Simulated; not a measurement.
## NbB2 under changes of volume

One of the cells (9.089 Å³/atom); the others are scaled copies at fixed shape and fractional positions:

```
Nb B
1.0
     3.08600    0.00000    0.00000
    -1.54300    2.67255    0.00000
     0.00000    0.00000    3.30600
Nb B
1 2
Cartesian
  0.0000 0.0000 0.0000
  1.5430 0.8909 1.6530
  0.0000 1.7817 1.6530
```

| Quantity | Value |
| --- | --- |
| Program | unnamed code |
| Functional | r2SCAN |
| Potentials or basis | all-electron LAPW, scalar-relativistic |
| Cutoff | 271 eV (chosen from the basis error) |
| Basis error allowed | 0.002 eV/atom |
| k mesh | 10 × 10 × 8 |
| Occupations | fermi-dirac, width 0.05 eV |
| Spin | no spin polarisation |

| volume (Å³/atom) | energy over the lowest point (meV/atom) | pressure (GPa) |
| --- | --- | --- |
| 8.543 | 53.70 | 26.8 |
| 8.725 | ? | ? |
| 8.907 | 10.98 | 11.4 |
| 9.089 | 1.90 | 4.8 |
| 9.271 | 0.00 | -1.3 |
| 9.452 | 4.59 | -6.7 |
| 9.634 | 15.09 | -11.7 |

Problem. What does the run at 8.725 Å³/atom give?

Solution. Energy over the lowest point 27.96 meV/atom; pressure 18.7 GPa.

Worked out: A Birch-Murnaghan fit of order 3 (a polynomial in V^(-2/3)) to the other rows has its minimum at 9.23 Å³/atom with B0 = V·E''(V) = 297 GPa and B' = 3.9 at fixed shape and positions, which overstates the stiffness. It gives 27.97 meV/atom at 8.725 Å³/atom, against the run's 27.96, and -dE/dV = 18.7 GPa, against 18.7.

Energies are extrapolated to zero smearing.

The runs don't all hold the same shells in valence.

Cost: 7 timed runs behind this (r2SCAN single point; inputs of 3 atoms) took 6.5 to 7 s of wall time each (median 6.6 s), on 2 threads of Arm Neoverse V2. Launch command: `dft run input.yaml --threads 2 --pin off --max-ram 8192MiB --backend cpu --events-out ev --progress --plain --runs-dir out`. The hosts were shared, and the program was a development build.
